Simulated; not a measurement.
## Band structure of ZrAl

```
Zr Al
1.0
     1.68934   -5.44784    0.00000
     1.68934    5.44784    0.00000
     0.00000    0.00000    4.26311
Zr Al
2 2
Direct
  0.15932 0.84068 0.75000
  0.84068 0.15932 0.25000
  0.42872 0.57128 0.75000
  0.57128 0.42872 0.25000
```

Atoms are numbered in the order listed.

The cell is the one relaxed in the Materials Project (mp-11233), not relaxed further here; entries there can be hypothetical.

Level of theory: DFT, PBE, all-electron LAPW, scalar-relativistic.

The runs use a Γ-centred 11×11×9 k mesh, Fermi–Dirac smearing of 0.05 eV, basis error target 0.5 meV/atom, no spin polarisation.

Points in fractions of the reciprocal vectors of this cell: Γ (0, 0, 0), Y (-0.5, 0.5, 0), C0 (-0.274, 0.726, 0), Σ0 (0.274, 0.274, 0), Z (0, 0, 0.5), A0 (0.274, 0.274, 0.5), E0 (-0.274, 0.726, 0.5), T (-0.5, 0.5, 0.5). The path joins them by straight lines in the order Γ–Y–C0–Σ0–Γ–Z–A0–E0–T; legs that retrace an earlier one aren't tabulated. Energies are in eV from the Fermi level.

**Question.** List the levels at Y between -8 and 2.5 eV.

**Answer.** -7.48, -5.53, -2.13, -1.62, -1.30, -0.68, 0.80, 1.39, 1.82, 1.93.

**Question.** List the levels at E0 between -8 and 2.5 eV.

**Answer.** -4.69 (×2), -2.47 (×2), -1.38 (×2), -0.29 (×2), 2.30 (×2).

**Question.** List the levels at C0 between -8 and 2.5 eV.

**Answer.** -5.88, -3.68, -2.84, -1.88, -1.51, -0.80, -0.17, -0.07, 0.59, 1.34.

**Question.** What is the band gap?

**Answer.** none: bands cross the Fermi level, a metal.

Cost: the run behind this (4 atoms in its input) took 2 min of wall time on one thread (processor not recorded). The program was a development build.
